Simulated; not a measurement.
## A run on Ta2N that went wrong

Intended: Ta2N, PBE, plane waves and PAW. The input:

```yaml
crystal:
  lattice:
    - [5.2965720514, 0.0, 0.0]
    - [-2.6482860257, 4.5869659495, 0.0]
    - [0.0, 0.0, 4.9391825701]
  atoms:
    - { symbol: Ta, position: [0.66636167, 0.66636167, 0.75361826] }
    - { symbol: Ta, position: [0.0, 0.33363833, 0.75361826] }
    - { symbol: Ta, position: [0.33363833, 0.0, 0.75361826] }
    - { symbol: Ta, position: [0.33363833, 0.33363833, 0.24638174] }
    - { symbol: Ta, position: [0.0, 0.66636167, 0.24638174] }
    - { symbol: Ta, position: [0.66636167, 0.0, 0.24638174] }
    - { symbol: "N", position: [0.6666666667, 0.3333333333, 0.5] }
    - { symbol: "N", position: [0.3333333333, 0.6666666667, 0.5] }
    - { symbol: "N", position: [0.0, 0.0, 0.0] }
basis:
  ecutwfc: 420
kpoints:
  mp_grid: { grid: [1, 1, 1] }
hamiltonian:
  xc: pbe
scf:
  occupations: { method: gaussian, width: 0.1 }
output:
  forces: true
  stress: true
  eigenvalues: true
```

Command:

```bash
dft run input.yaml --threads 2 --pin off --max-ram 5120MiB --backend cpu --events-out ev --progress --plain --runs-dir out
```

From the log (HF is the Harris–Foulkes energy, dr2 the density residual in eV):

```text
Pseudopotential: Ta, paw, valence charge 13, recommended cutoff 420 eV (normal)
Pseudopotential: N, paw, valence charge 5, recommended cutoff 420 eV (normal)
Crystal: 9 atoms, lattice volume = 119.998 Å³
Basis set: ecut = 420 eV, 2351 PW (Γ), exchange–correlation on 72×72×72 points (8 copies of the dense FFT grid, shifted against one another)
Bands: 56, of which v1, the nominal top of the filled ones, is band 47 counted from 1 (46 counted from 0)
Symmetry: 12 space group operations
Space group: P-31m (ITA 162), of the structure as read, at distance tolerance 4.9e-5 Å
k-points: 1
Initial density: superposition of atomic densities, corrected by the library's trained network
SCF iter   1: HF=-60747.920813 eV  Δρ=2.61e-2  dr2=7.76e-1
SCF iter   2: HF=-60747.796780 eV  Δρ=1.39e-2  dr2=2.06e-1
SCF iter   3: HF=-60747.752203 eV  Δρ=3.12e-3  dr2=1.57e-2
SCF iter   4: HF=-60747.748852 eV  Δρ=7.70e-4  dr2=6.04e-4
automatic band count: iteration 4 solves 54 bands in place of 56: the levels show a gap, and the empty bands left out lie too high to hold charge; the band table lists the bands solved (type scf.n_extra_bands for more)
SCF iter   5: HF=-60747.748756 eV  Δρ=2.61e-4  dr2=5.21e-5
SCF iter   6: HF=-60747.748770 eV  Δρ=5.69e-5  dr2=3.18e-6
SCF iter   7: F=-60747.748769 eV  HF=-60747.748769 eV  Δρ=8.07e-6  dr2=7.67e-8
SCF 1 converged in 7 iterations: F = -60747.748769 eV  dr2 = 7.67e-8
SCF converged after 7 iterations
Free energy (F): -60747.748769 eV
E sigma→0 (E₀):  -60747.717885 eV
Entropy (-TS):   -0.061768 eV (-6.863 meV/atom)
Fermi energy:    19.592238 eV
--- Forces (eV/Å), atoms counted from 1 ---
  atom   1  Ta    -0.26289055    -0.45533979     0.58807525
  atom   2  Ta    -0.26289055     0.45533979     0.58807525
  atom   3  Ta     0.52578110     0.00000000     0.58807525
  atom   4  Ta     0.26289055     0.45533979    -0.58807525
  atom   5  Ta     0.26289055    -0.45533979    -0.58807525
  atom   6  Ta    -0.52578110    -0.00000000    -0.58807525
  atom   7  N      0.00000000    -0.00000000    -0.00000000
  atom   8  N     -0.00000000     0.00000000     0.00000000
  atom   9  N      0.00000000     0.00000000     0.00000000
--- Stress (GPa, compression-positive) ---
       15.901280      -0.000000       0.000000
        0.000000      15.901280       0.000000
        0.000000       0.000000      12.689395
  P = ⅓ Tr σ = 14.8307 GPa (148.307 kbar)
```

Problem. Which fault does the input hold?
A. A key that the program doesn't know
B. One k-point for a metal
C. A smearing wider than the gap allows
D. A charge on a gapped cell under fixed occupations
E. An atom listed twice

Solution. B. One point can't sample a Fermi surface. The cure is a converged mesh.

Fix:

```diff
 kpoints:
-  mp_grid: { grid: [1, 1, 1] }
+  mp_grid: { grid: [12, 12, 8] }
```

The mended run converges, with a pressure of 2.86 GPa, a largest force of 0.064 eV/Å, no gap. The faulty run's energy lay 669 meV per atom higher.

Time of the mended run: 85 s on 2 threads of Intel(R) Xeon(R) Processor @ 2.50GHz (Skylake/Cascade Lake), with other jobs on the host, peak memory 0.83 GiB.